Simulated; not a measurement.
Cell and atoms are relaxed with the symmetry kept. Start:

```cif
data_structure
_symmetry_space_group_name_H-M 'R3m:H'
_symmetry_Int_Tables_number 160
_cell_length_a 3.7256
_cell_length_b 3.7256
_cell_length_c 19.0675
_cell_angle_alpha 90.000
_cell_angle_beta 90.000
_cell_angle_gamma 120.000
_cell_volume 229.20
loop_
_atom_site_label
_atom_site_type_symbol
_atom_site_symmetry_multiplicity
_atom_site_Wyckoff_symbol
_atom_site_fract_x
_atom_site_fract_y
_atom_site_fract_z
_atom_site_occupancy
Cr1 Cr 3 a 0.00000 0.00000 0.00266 1
Cu1 Cu 3 a 0.66667 0.33333 0.19269 1
Se1 Se 3 a 0.66667 0.33333 0.07086 1
Se2 Se 3 a 0.00000 0.00000 0.25645 1
```

These are results of an electronic-structure code, DFT r2SCAN, scalar-relativistic, plane waves, PAW, not measurements.

Plane waves to 500 eV, a k mesh through Γ of 12×12×12 on the computed 4-atom cell and Gaussian smearing (0.01 eV); collinear spin from starting moments 3.24 0 -0.12 0 μB.

**Question.** What does it relax to?

**Answer.** The volume falls by 0.01 Å³/atom to 19.09 Å³/atom, and the energy changes by under 0.1 meV/atom. The cell ends with a moment of 3.00 μB (only this magnetic start was tried). Final structure:
```
Cr Cu Se
1.0
     1.86237    1.07524    6.35577
    -1.86237    1.07524    6.35577
     0.00000   -2.15048    6.35577
Cr Cu Se
1 1 2
Direct
  0.99733 0.99733 0.99733
  0.14066 0.14066 0.14066
  0.26239 0.26239 0.26239
  0.74362 0.74362 0.74362
```

Course of the relaxation (steps run on the plane waves of an earlier cell, and the basis is chosen afresh near the end, so energy and pressure can step there; trial steps that raised the energy were taken back; energies are free energies):

```json
{"step": "1", "largest force component (eV/Å)": "0.022", "P (GPa)": "-0.03", "V (Å³/atom)": "19.10"}
{"step": "2", "largest force component (eV/Å)": "0.004", "P (GPa)": "-0.02", "V (Å³/atom)": "19.09"}
{"step": "3", "largest force component (eV/Å)": "0.001", "P (GPa)": "0.00", "V (Å³/atom)": "19.09"}
{"step": "4", "largest force component (eV/Å)": "0.001", "P (GPa)": "0.00", "V (Å³/atom)": "19.09"}
```

The state reached may not be the lowest one. The cell holds one magnetic atom, so it can only be ferromagnetic; an antiferromagnetic order may lie lower.

A run of the r2SCAN cell relaxation behind this (4 atoms in its input) took 23 min (wall time) on one thread of Arm Neoverse V1. The command was `dft run input.yaml --threads 1 --pin off --max-ram 2560MiB --backend cpu --events-out ev --progress --plain --runs-dir out`. The host was shared with other jobs. The program was a development build.
